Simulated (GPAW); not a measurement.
# CeN (Fm-3m) in GPAW: convergence with density grid spacing (A)

Aim: find how far density grid spacing (A) must go before the results for CeN settle, at PBE. This setting moves, with any that are tied to it; all else stays.

All numbers are computed with GPAW 26.7.0; they aren't measurements. Logs are shortened: lines on timing, memory, paths and dates and some standing lists are left out, and cuts for length are marked. The log counts tension as positive stress, the text compression.

**1. The crystal as given**

The structure is cubic, space group Fm-3m (No. 225). Conventional cell: a = 5.011 Å, b = 5.011 Å, c = 5.011 Å, α = 90.00°, β = 90.00°, γ = 90.00°. Ce (site symmetry m-3m) has 6 N at 2.51 Å as nearest neighbours. Around N (site symmetry m-3m) lie 6 Ce at 2.51 Å.

**2. With density grid spacing (A) 0.24**

Contents of run.py:

```python
from ase.dft.bandgap import bandgap
from ase.io import read, write
from ase.units import GPa
from gpaw import GPAW, PW

atoms = read('POSCAR')
atoms.set_initial_magnetic_moments([1.0, 0.0])

calc = GPAW(mode=PW(800),
            h=0.24,
            xc='PBE',
            kpts={'size': (7, 7, 7), 'gamma': True},
            occupations={'name': 'fermi-dirac', 'width': 0.05},
            nbands=21,
            convergence={'density': 1e-05, 'energy': 1e-05},
            maxiter=100,
            txt='gpaw.txt')
atoms.calc = calc
energy = atoms.get_potential_energy()
forces = atoms.get_forces()
stress = atoms.get_stress()
calc.write('gs.gpw')
write('result.traj', atoms)
print(f'Energy: {energy:.6f} eV')
print('Forces (eV/A):')
print(forces.round(4))
print('Stress (GPa):', (stress / GPa).round(3))
print('Moments:', calc.get_magnetic_moments().round(3))
print('Fermi level:', round(calc.get_fermi_level(), 4), 'eV')
print(f'Gap: {bandgap(calc)[0]:.4f} eV, direct: {bandgap(calc, direct=True)[0]:.4f} eV')
```

Contents of POSCAR:

```
CeN
1.0
    0.0000000000      2.5055000000      2.5055000000
    2.5055000000      0.0000000000      2.5055000000
    2.5055000000      2.5055000000      0.0000000000
Ce N
1 1
Direct
    0.0000000000      0.0000000000      0.0000000000
    0.5000000000      0.5000000000      0.5000000000
```

Potentials or basis: GPAW PAW data sets (gpaw-data 1.2.1), pw.

Launch:

```sh
OMP_NUM_THREADS=1 python run.py
```

Wall time 2.4 s (1 thread of Arm Neoverse V1, shared host); peak memory 0.14 GiB.

The input was rejected before any iteration.

**3. With density grid spacing (A) 0.2**

run.py: that of step 2 with these lines changed.

```diff
@@ -9,3 +9,3 @@
 calc = GPAW(mode=PW(800),
-            h=0.24,
+            h=0.2,
             xc='PBE',
```

POSCAR is that of step 2.

Potentials or basis: GPAW PAW data sets (gpaw-data 1.2.1), pw.

Launch:

```sh
OMP_NUM_THREADS=1 python run.py
```

gpaw.txt:

```text
__  _  _
 | _ |_)|_||  |
 |__||  | ||/\| - 26.7.0

Input parameters:
  mode=PW(ecut=800.0),
  convergence={'density': 1e-05, 'energy': 1e-05},
  h=0.2,
  kpts=MonkhorstPack(size=(7, 7, 7), gamma=True),
  maxiter=100,
  nbands=21,
  occupations=Occupations(name='fermi-dirac', width=0.05),
  xc=XC(name='PBE')

Diagonalizing LCAO Hamiltonian
Converting LCAO to pw mode

               N

       Ce

Atoms  # Å, Bohr magnetons
|   | symbol |        x |        y |        z |    initial magnetic moments |
|---|--------|----------|----------|----------|-----------------------------|
| 0 |     Ce | 0.000000 | 0.000000 | 0.000000 | ( 0.0000,  0.0000,  1.0000) |
| 1 |      N | 2.505500 | 2.505500 | 2.505500 | ( 0.0000,  0.0000,  0.0000) |

Unit cell  # Å
| periodic |        x |        y |        z |  lengths |    angles |
|----------|----------|----------|----------|----------|-----------|
|      yes | 0.000000 | 2.505500 | 2.505500 | 3.543312 | 60.000000 |
|      yes | 2.505500 | 0.000000 | 2.505500 | 3.543312 | 60.000000 |
|      yes | 2.505500 | 2.505500 | 0.000000 | 3.543312 | 60.000000 |

Number of symmetries: 48
Symmetry operations  # r_c * U_cc + t_c -> r_c
|    | kind |            matrix            |
|----|------|------------------------------|
|  0 |  σ   |  1, 0, 0,  1, 0,-1,  1,-1, 0 |
|  1 |  C2  |  1, 0, 0,  1,-1, 0,  1, 0,-1 |
|  2 |  E   |  1, 0, 0,  0, 1, 0,  0, 0, 1 |
|  3 |  σ   |  1, 0, 0,  0, 0, 1,  0, 1, 0 |
|  4 |  C4  |  1, 0,-1,  1, 0, 0,  1,-1, 0 |
|  5 |  S6  |  1, 0,-1,  1,-1, 0,  1, 0, 0 |
|  6 |  σ   |  1, 0,-1,  0, 1,-1,  0, 0,-1 |
|  7 |  C3  |  1, 0,-1,  0, 0,-1,  0, 1,-1 |
|  8 |  S6  |  1,-1, 0,  1, 0, 0,  1, 0,-1 |
|  9 |  C4  |  1,-1, 0,  1, 0,-1,  1, 0, 0 |
| 10 |  C3  |  1,-1, 0,  0,-1, 1,  0,-1, 0 |
| 11 |  σ   |  1,-1, 0,  0,-1, 0,  0,-1, 1 |
| 12 |  σ   |  0, 1, 0,  1, 0, 0,  0, 0, 1 |
| 13 |  C4  |  0, 1, 0,  0, 1,-1, -1, 1, 0 |
| 14 |  C3  |  0, 1, 0,  0, 0, 1,  1, 0, 0 |
| 15 |  S6  |  0, 1, 0, -1, 1, 0,  0, 1,-1 |
| 16 |  C2  |  0, 1,-1,  1, 0,-1,  0, 0,-1 |
| 17 |  σ   |  0, 1,-1,  0, 1, 0, -1, 1, 0 |
| 18 |  S4  |  0, 1,-1,  0, 0,-1,  1, 0,-1 |
| 19 |  C4  |  0, 1,-1, -1, 1, 0,  0, 1, 0 |
| 20 |  C3  |  0, 0, 1,  1, 0, 0,  0, 1, 0 |
| 21 |  σ   |  0, 0, 1,  0, 1, 0,  1, 0, 0 |
| 22 |  S6  |  0, 0, 1,  0,-1, 1, -1, 0, 1 |
| 23 |  C4  |  0, 0, 1, -1, 0, 1,  0,-1, 1 |
| 24 |  S4  |  0, 0,-1,  1, 0,-1,  0, 1,-1 |
| 25 |  C3  |  0, 0,-1,  0, 1,-1,  1, 0,-1 |
| 26 |  C2  |  0, 0,-1,  0,-1, 0, -1, 0, 0 |
| 27 |  S6  |  0, 0,-1, -1, 0, 0,  0,-1, 0 |
| 28 |  S4  |  0,-1, 1,  1,-1, 0,  0,-1, 0 |
| 29 |  C4  |  0,-1, 1,  0, 0, 1, -1, 0, 1 |
| 30 |  C2  |  0,-1, 1,  0,-1, 0,  1,-1, 0 |
| 31 |  σ   |  0,-1, 1, -1, 0, 1,  0, 0, 1 |
| 32 |  C3  |  0,-1, 0,  1,-1, 0,  0,-1, 1 |
| 33 |  S6  |  0,-1, 0,  0, 0,-1, -1, 0, 0 |
| 34 |  S4  |  0,-1, 0,  0,-1, 1,  1,-1, 0 |
| 35 |  C2  |  0,-1, 0, -1, 0, 0,  0, 0,-1 |
| 36 |  C2  | -1, 1, 0,  0, 1, 0,  0, 1,-1 |
| 37 |  S6  | -1, 1, 0,  0, 1,-1,  0, 1, 0 |
| 38 |  S4  | -1, 1, 0, -1, 0, 1, -1, 0, 0 |
| 39 |  C3  | -1, 1, 0, -1, 0, 0, -1, 0, 1 |
| 40 |  S6  | -1, 0, 1,  0, 0, 1,  0,-1, 1 |
| 41 |  C2  | -1, 0, 1,  0,-1, 1,  0, 0, 1 |
| 42 |  C3  | -1, 0, 1, -1, 1, 0, -1, 0, 0 |
| 43 |  S4  | -1, 0, 1, -1, 0, 0, -1, 1, 0 |
| 44 |  C2  | -1, 0, 0,  0, 0,-1,  0,-1, 0 |
| 45 |  i   | -1, 0, 0,  0,-1, 0,  0, 0,-1 |
| 46 |  σ   | -1, 0, 0, -1, 1, 0, -1, 0, 1 |
| 47 |  C2  | -1, 0, 0, -1, 0, 1, -1, 1, 0 |

BZ-sampling:
  Number of BZ points: 343
  Number of IBZ points: 20

  Monkhorst-Pack size: [7, 7, 7]
  Monkhorst-Pack shift: [0, 0, 0]

K-points  # in reciprocal-cell coordinates
|     |                                coordinates |     weight |
|-----|--------------------------------------------|------------|
|   0 | (  0.00000000,   0.00000000,   0.00000000) | 0.00291545 |
|   1 | (  0.14285714,   0.14285714,   0.00000000) | 0.01749271 |
|   2 | (  0.14285714,   0.14285714,   0.14285714) | 0.02332362 |
|   3 | (  0.28571429,   0.14285714,   0.14285714) | 0.03498542 |
|   4 | (  0.28571429,   0.28571429,   0.00000000) | 0.01749271 |
|   5 | (  0.28571429,   0.28571429,   0.14285714) | 0.06997085 |
|   6 | (  0.28571429,   0.28571429,   0.28571429) | 0.02332362 |
|   7 | (  0.42857143,  -0.28571429,  -0.28571429) | 0.03498542 |
|   8 | (  0.42857143,   0.28571429,  -0.42857143) | 0.13994169 |
|   9 | (  0.42857143,   0.28571429,  -0.28571429) | 0.06997085 |
| ... |                                            |            |
|  19 | (  0.42857143,   0.42857143,   0.42857143) | 0.02332362 |

Plane wave coefficients: 1639
Cutoff: 800.0 eV

Spin-components: 2 (collinear spins)
Bands:           21
Projectors:      13
Spin-degeneracy: 1
Datatype:        complex128

Parallelization:
  kpt:    1
  domain: 1
  band:   1

Density:
  Valence electrons: 17.0
  Components: 2
  Grid points: [18 18 18]
  Charge: 0.0  # |e|

Potential:
  Grid points: [18 18 18]

species:
  Ce:
    name:    Cerium
    Z:       58.0
    valence: 12
    core:    46
    charge:  0.0  # [|e|]
    compensation charges:
      type: gauss
      rc: 0.35  # [Å]
      lmax: 2
    cutoffs:
      filter: 1.17  # [Å]
      core: 2.14  # [Å]
    projectors
    | kind |    occ | energy [eV] | rcut [Å] |
    |------|--------|-------------|----------|
    |   5s |  2.000 |     -40.589 |    1.164 |
    |   6s |  2.000 |      -3.745 |    1.164 |
    |   5p |  6.000 |     -23.225 |    1.164 |
    |   6p |  0.000 |      -1.348 |    1.164 |
    |   5d |  1.000 |      -3.058 |    1.164 |
    |   4f |  1.000 |      -5.376 |    1.164 |
    |    d |        |      24.153 |    1.164 |
    |    f |        |      21.835 |    1.164 |

    Using partial waves for Ce as LCAO basis

  N:
    name:    Nitrogen
    Z:       7.0
    valence: 5
    core:    2
    charge:  0.0  # [|e|]
    compensation charges:
      type: gauss
      rc: 0.18  # [Å]
      lmax: 2
    cutoffs:
      filter: 1.11  # [Å]
      core: 0.96  # [Å]
    projectors
    | kind |    occ | energy [eV] | rcut [Å] |
    |------|--------|-------------|----------|
    |   2s |  2.000 |     -18.583 |    0.603 |
    |   2p |  3.000 |      -7.089 |    0.529 |
    |    s |        |       8.629 |    0.603 |
    |    p |        |      20.123 |    0.529 |
    |    d |        |       0.000 |    0.577 |

    Using partial waves for N as LCAO basis

Reference energy: -242586.044169  # eV

eigensolver:
  PPCG
  Converge bands: occupied
  niter=2

density mixing:
  MSR1-Mixer
  Pratt-step length: 0.05
  Maximum mixing coefficient: 0.75
  Old densities: 10
  SVD Regularization: 0.005
  Good broyden scale: 1.0
  Trust region scale: 1.0
  Backstep threshold: 4.0
  History deletion threshold: 6.0
  Fourier metric: weight=20.0, sigma=0.015

occupation numbers:
  Fermi-Dirac:
    width: 0.0500  # eV

poisson solver:
  ecut: 6400.0  # eV

xc functional:
  name: PBE with 2 nearest neighbor stencil

convergence criteria:
- Maximum integral of absolute [dens]ity change: 1e-05 electrons / valence electron
- Maximum [total energy] change in last 3 cyles: 1e-05 eV / valence electron
- Maximum integral of absolute [eigenst]ate change: 4e-08 eV^2 / valence electron
maximum number of iterations: 100

SCF iterations
|iter     | |      energy | eigst |  dens |  magmom |
|---------|-|-------------|-------|-------|---------|
|iter:   1| |  -18.508404 | -0.69 |       |  +0.9964|
|iter:   2| |  -18.044943 | -2.26 | -0.69 |  +0.9963|
|iter:   3| |  -17.085644 | -1.13 | -0.77 |  +0.9820|
|iter:   4| |  -17.071490 | -2.10 | -1.21 |  +0.8663|
|iter:   5| |  -17.055323 | -2.82 | -1.32 |  +0.7449|
|iter:   6| |  -17.065769 | -3.53 | -1.53 |  +0.4888|
|iter:   7| |  -17.069069 | -4.55 | -2.04 |  +0.3765|
|iter:   8| |  -17.071518 | -4.19 | -2.08 |  +0.2214|
|iter:   9| |  -17.072454 | -3.93 | -2.41 |  +0.1083|
|iter:  10| |  -17.072662 | -4.11 | -2.71 |  -0.0076|
|iter:  11| |  -17.072597 | -4.69 | -2.94 |  -0.0855|
|iter:  12| |  -17.072746c| -5.16 | -2.96 |  -0.0496|
|iter:  13| |  -17.072752c| -5.55 | -3.20 |  -0.0262|
|iter:  14| |  -17.072748c| -5.82 | -3.48 |  -0.0077|
|iter:  15| |  -17.072745c| -6.79 | -4.05 |  -0.0017|
|iter:  16| |  -17.072745c| -8.07c| -4.73 |  -0.0002|
|iter:  17| |  -17.072745c| -8.98c| -5.35c|  -0.0000|

Converged in 17 steps
Energy contributions relative to reference atoms: (reference = -242586.044169)

Energy contributions:
  Kinetic:          -8.512405
  Coulomb:           4.947145
  Zero:              0.973492
  External:          0.000000
  Xc:              -14.468548
  Entropy:          -0.024859
  Spinorbit:         0.000000
  ----------------------------
  Free energy:     -17.085175
  Extrapolated:    -17.072745

dipole moment: (-32.453087, -32.453087, -32.453087)  # |e|*Ang

Total magnetic moment: (0.000000, 0.000000, -0.000001)

Local magnetic moments
|        x |        y |         z |
|----------|----------|-----------|
| 0.000000 | 0.000000 |  0.000005 |  # Ce   0
| 0.000000 | 0.000000 | -0.000001 |  # N    1

Fermi level: 12.980
Eigenvalues  # (at kpt = [0.000, 0.000, 0.000])
| band index |      eig [eV] | occ [0-1] |      eig [eV] | occ [0-1] |
|------------|---------------|-----------|---------------|-----------|
|          0 |       -21.495 |     1.000 |       -21.495 |     1.000 |
|          1 |        -3.241 |     1.000 |        -3.241 |     1.000 |
|          2 |        -3.241 |     1.000 |        -3.241 |     1.000 |
|          3 |        -3.241 |     1.000 |        -3.241 |     1.000 |
|          4 |        -0.394 |     1.000 |        -0.394 |     1.000 |
|          5 |        10.883 |     1.000 |        10.883 |     1.000 |
[... 8 lines left out ...]
|         14 |        14.784 |     0.000 |        14.784 |     0.000 |
|         15 |        14.905 |     0.000 |        14.905 |     0.000 |
|        ... |               |           |               |           |
|         20 |        17.214 |     0.000 |        17.214 |     0.000 |

No gap
No difference between direct/indirect transitions

Forces  # eV/Ang
|       x |       y |       z |
|---------|---------|---------|
| 0.00000 | 0.00000 | 0.00000 |  # Ce   0
| 0.00000 | 0.00000 | 0.00000 |  # N    1

Stress tensor  # eV/Ang^3
|         x |         y |         z |
|-----------|-----------|-----------|
| -0.021622 | -0.000000 | -0.000000 |
| -0.000000 | -0.021622 | -0.000000 |
| -0.000000 | -0.000000 | -0.021622 |

# Writing to gs.gpw (mode='')
```

Wall time 39 s (1 thread of Arm Neoverse V1, shared host); peak memory 0.18 GiB.

What came out:

```
Free energy            : -17.0852 eV
Pressure               : 3.5 GPa
Band gap on the k mesh : none (metal or under the smearing width)
Net moment             : 0.00 μB per cell
```

**4. With density grid spacing (A) 0.17**

run.py: that of step 3 with these lines changed.

```diff
@@ -9,3 +9,3 @@
 calc = GPAW(mode=PW(800),
-            h=0.2,
+            h=0.17,
             xc='PBE',
```

POSCAR is that of step 3.

Launch:

```sh
OMP_NUM_THREADS=1 python run.py
```

Run time: 50 s. Hardware: 1 thread of Arm Neoverse V1, shared host; peak memory 0.19 GiB.

What came out:

```
Free energy            : -17.0902 eV
Pressure               : 3.8 GPa
Band gap on the k mesh : none (metal or under the smearing width)
Net moment             : 0.00 μB per cell
```

**5. With density grid spacing (A) 0.15**

run.py: that of step 4 with these lines changed.

```diff
@@ -9,3 +9,3 @@
 calc = GPAW(mode=PW(800),
-            h=0.17,
+            h=0.15,
             xc='PBE',
```

POSCAR is that of step 4.

Launch:

```sh
OMP_NUM_THREADS=1 python run.py
```

Run time: 57 s. Hardware: 1 thread of Arm Neoverse V1, shared host; peak memory 0.21 GiB.

It converged, with:

| Quantity | Value |
| --- | --- |
| Free energy | -17.0884 eV |
| Pressure | 3.8 GPa |
| Band gap on the k mesh | none (metal or under the smearing width) |
| Net moment | 0.00 μB per cell |

**6. With density grid spacing (A) 0.13**

run.py: that of step 5 with these lines changed.

```diff
@@ -9,3 +9,3 @@
 calc = GPAW(mode=PW(800),
-            h=0.15,
+            h=0.13,
             xc='PBE',
```

POSCAR is that of step 5.

Potentials or basis: GPAW PAW data sets (gpaw-data 1.2.1), pw.

Launch:

```sh
OMP_NUM_THREADS=1 python run.py
```

It took 82 s on 1 thread of Arm Neoverse V1, shared host; peak memory 0.23 GiB.

Results (log left out):

```yaml
Free_energy: -17.0885 eV
Pressure: 3.8 GPa
Band_gap_on_the_k_mesh: none (metal or under the smearing width)
Net_moment: 0.00 μB per cell
```

**7. With density grid spacing (A) 0.11**

run.py: that of step 6 with these lines changed.

```diff
@@ -9,3 +9,3 @@
 calc = GPAW(mode=PW(800),
-            h=0.13,
+            h=0.11,
             xc='PBE',
```

POSCAR is that of step 6.

Launch:

```sh
OMP_NUM_THREADS=1 python run.py
```

It took 2.5 min on 1 thread of Arm Neoverse V1, shared host; peak memory 0.31 GiB.

The run converged. Its results:

```
Free energy            : -17.0885 eV
Pressure               : 3.8 GPa
Band gap on the k mesh : none (metal or under the smearing width)
Net moment             : 0.00 μB per cell
```

**8. With density grid spacing (A) 0.09**

run.py: that of step 7 with these lines changed.

```diff
@@ -9,3 +9,3 @@
 calc = GPAW(mode=PW(800),
-            h=0.11,
+            h=0.09,
             xc='PBE',
```

POSCAR is that of step 7.

Launch:

```sh
OMP_NUM_THREADS=1 python run.py
```

It took 3.1 min on 1 thread of Arm Neoverse V1, shared host; peak memory 0.38 GiB.

It converged, with:

```
Free energy            : -17.0885 eV
Pressure               : 3.8 GPa
Band gap on the k mesh : none (metal or under the smearing width)
Net moment             : 0.00 μB per cell
```

**9. Summary**

| density grid spacing (A) | energy less the tightest run, at zero smearing (meV/atom) | pressure (GPa) | SCF cycles | CPU time (s) | peak memory (GiB) |
| --- | --- | --- | --- | --- | --- |
| 0.24 | refused | - | - | - | - |
| 0.2 | 1.65 | 3.46 | 17 | 39 | 0.18 |
| 0.17 | -0.88 | 3.81 | 17 | 50 | 0.19 |
| 0.15 | 0.02 | 3.78 | 17 | 57 | 0.21 |
| 0.13 | 0.01 | 3.78 | 17 | 82 | 0.23 |
| 0.11 | 0.00 | 3.78 | 17 | 150 | 0.31 |
| 0.09 | 0.00 | 3.78 | 17 | 180 | 0.38 |

Against the tightest run, the energy stays within 1 meV/atom from 0.17 on; the pressure stays within 0.1 GPa from 0.17 on. The tightest run that finished is the yardstick and may itself not be fully converged.

Caveats: one-centre terms of the f shell are cut off; the magnetic or orbital state may not be the lowest; spin-orbit coupling is left out, which moves the levels of the heavy elements; without U or exact exchange the f levels are misplaced, which can close gaps and shift moments and volumes.
